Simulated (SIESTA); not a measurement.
A run of SIESTA 5.4.2 is set up as follows.

Contents of NiI2.fdf:

```
SystemName                      NiI2
SystemLabel                     NiI2
NumberOfSpecies                 2
NumberOfAtoms                   3
%block ChemicalSpeciesLabel
  1  53 I
  2  28 Ni
%endblock ChemicalSpeciesLabel

LatticeConstant                 1.0 Ang
%block LatticeVectors
     1.9460000000     1.1235236238     6.5446666667
    -1.9460000000     1.1235236238     6.5446666667
     0.0000000000    -2.2470472477     6.5446666667
%endblock LatticeVectors
AtomicCoordinatesFormat         Fractional
%block AtomicCoordinatesAndAtomicSpecies
     0.7500000000     0.7500000000     0.7500000000  1  I
     0.2500000000     0.2500000000     0.2500000000  1  I
     0.0000000000     0.0000000000     0.0000000000  2  Ni
%endblock AtomicCoordinatesAndAtomicSpecies

%block kgrid.MonkhorstPack
    8   0   0  0.0
    0   8   0  0.0
    0   0   8  0.0
%endblock kgrid.MonkhorstPack
XC.Functional                   GGA
XC.Authors                      PBEsol
PAO.BasisSize                   DZP
PAO.EnergyShift                 0.003 Ry
Mesh.Cutoff                     800 Ry
Spin                            polarized
%block DM.InitSpin
    1   0.000
    2   0.000
    3   1.000
%endblock DM.InitSpin
OccupationFunction              FD
ElectronicTemperature           0.05 eV
MaxSCFIterations                200
SCF.MustConverge                false
SCF.Mixer.Method                Pulay
SCF.Mixer.Weight                0.1
SCF.Mixer.History               10
SCF.DM.Tolerance                5.0e-05
SCF.H.Tolerance                 1.0e-03 eV
WriteForces                     true
Charge.Mulliken                 end
BandLinesScale                  ReciprocalLatticeVectors
%block BandLines
    1    0.000000   0.000000   0.000000  \Gamma
   13    0.500000   0.000000   0.000000  L
    8    0.500000   0.186314  -0.186314  B1
    1    0.813686   0.500000   0.186314  B
   14    0.500000   0.500000   0.500000  Z
    7    0.000000   0.000000   0.000000  \Gamma
   15    0.343157   0.000000  -0.343157  X
    1    0.656843   0.343157   0.000000  Q
    7    0.500000   0.500000   0.000000  F
    2    0.656843   0.656843   0.186314  P1
   12    0.500000   0.500000   0.500000  Z
    1    0.500000   0.000000   0.000000  L
    4    0.813686   0.343157   0.343157  P
%endblock BandLines
%block PAO.Basis
  Ni 5
  n=3 0 2
    2.437 0.000
  n=4 0 2
    7.067 0.000
  n=3 1 2
    2.721 0.000
  n=4 1 1
    7.067
  n=3 2 2
    4.466 0.000
%endblock PAO.Basis
```

Potentials or basis: PseudoDojo 0.4 standard (PBEsol files), DZP (energy shift 0.003 Ry; two zetas on semicore shells).

Command:

```console
$ siesta < NiI2.fdf > NiI2.out 2>&1
```

Problem. Predict the net moment.

Solution. 1.94 μB per cell.

Problem. What does it give for the band gap on the k mesh?

Solution. None (metal or under the smearing width).

Stress tensor (GPa, compression positive):
```
-2.40  0.00  0.00
 0.00 -2.40  0.00
 0.00  0.00 -4.99
```

Caveat: short orbitals over semicore shells can move pressures by several GPa; spin-orbit coupling is left out, which moves the levels of the heavy elements; the basis of atomic orbitals isn't converged, which shifts pressures, moduli and gaps; semilocal functionals often make such compounds metallic where correlation or magnetic order opens a gap, which also shifts bond lengths.

Run time: the PBEsol band structure behind this (3 atoms in its input) took 2.8 min of wall time on one thread of AMD EPYC 9R45 (Zen 5). The host was shared, so the time is rough.
